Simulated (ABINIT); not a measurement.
Runs of ABINIT 10.8.3 (patched build) on P2W. Symmetry: Cmc2_1, No. 36, orthorhombic system. Conventional cell: a = 3.165 Å, b = 11.160 Å, c = 4.973 Å, α = 90.00°, β = 90.00°, γ = 90.00°. W (site symmetry m) has 7 P at 2.48 to 2.49 Å as nearest neighbours. P (site symmetry m) has 1 P at 2.15 Å as nearest neighbours. Around P (site symmetry m) lie 1 P at 2.15 Å. 

```tsv
task	level	potentials or basis	cell	k mesh	cutoff (eV)	cell freedom (optcell)	cutoff smearing ecutsm (Ha)	optimiser (ionmov)	force stop (Ha/bohr)	fine-grid cutoff	mesh quality	gap on the mesh (eV)	pressure (GPa)	largest force (eV/Å)
relaxation of cell and atoms	LDA	JTH PAW LDA v2.0	relaxed	6 × 6 × 4	544	2	0.5	2	5e-05	1088.46 eV	not flagged	none	0.0	-
band structure	TB-mBJ	JTH PAW LDA v2.0	as given	4 × 4 × 3	653	-	-	-	-	1251.72 eV	coarse	none	-	-
band structure	r2SCAN	JTH PAW PBE v2.0	as given	6 × 6 × 4	653	-	-	-	-	1251.72 eV	not flagged	none	2.0	(a)
band structure	LDA	JTH PAW LDA v2.0	as given	9 × 9 × 6	544	-	-	-	-	1088.46 eV	not flagged	none	-5.5	0.24
```

Alike in all rows: no spin polarisation; smearing fermi-dirac 0.05 eV.

Question: Fill in the values left out.

Answer: (a) 0.17.

Caveats: some runs use coarse meshes; spin-orbit coupling is left out, which moves the levels of the heavy elements (some runs); the PAW data sets were made with another functional, which shifts forces and pressure a little (some runs); the constant c of TB-mBJ comes from the pseudo density here, which moves gaps by up to 0.3 eV between sets of potentials (some runs).

A k mesh can miss the band edges, and the runs leave out spin-orbit coupling on W.

A gap of «none» marks a metal or a gap under the smearing width.

Wall-clock times with 6 atoms in the input: LDA band structure, 4.6 min; LDA cell relaxation, 9 min; r2SCAN band structure, 11 min; TB-mBJ band structure, 12 min. They ran on 4 MPI ranks of Arm Neoverse V1 or Intel Xeon Platinum 8259CL (Skylake/Cascade Lake). Launch command: `mpirun --bind-to none -np 4 abinit run.abi > log 2>&1`. This isn't a like-for-like benchmark. The hosts were shared with other jobs, which can slow a run.
